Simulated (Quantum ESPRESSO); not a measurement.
Crystal: LiBr.

```
Br Li
1.0
     0.00000    2.75065    2.75065
     2.75065    0.00000    2.75065
     2.75065    2.75065    0.00000
Br Li
1 1
Cartesian
  2.7506 2.7506 2.7506
  0.0000 0.0000 0.0000
```

Base run:

| Property | Result |
| --- | --- |
| Program | Quantum ESPRESSO 7.5 |
| Functional | PBEsol |
| Potentials or basis | PseudoDojo 0.4.1 SR PBEsol standard |
| Cutoff | 1007 eV |
| Density cutoff | 4027 eV |
| k mesh | 6 × 6 × 6 |
| Occupations | fermi-dirac, width 0.05 eV |
| Spin | no spin polarisation |

Its results: band gap on the k mesh 4.76 eV, direct; pressure -1.3 GPa.

Task: The run is repeated on the same cell with these changes: k mesh from 6 × 6 × 6 to 2 × 2 × 2. What comes out?

Result: Band gap on the k mesh 4.66 eV, direct; pressure 4.1 GPa.

Caveats: some runs use coarse meshes; on a mesh that holds Γ this program's dielectric tensor can be off by some percent beyond the error of the mesh (some runs); the cell is more than 3 GPa from zero pressure, which shifts response properties (some runs).

Cost: of two timed runs behind this (inputs of 2 atoms), the shorter took 22 s of wall time and the longer 95 s, on one thread of Intel Xeon Platinum 8259CL (Skylake/Cascade Lake). The hosts were shared with other jobs, which can slow a run.
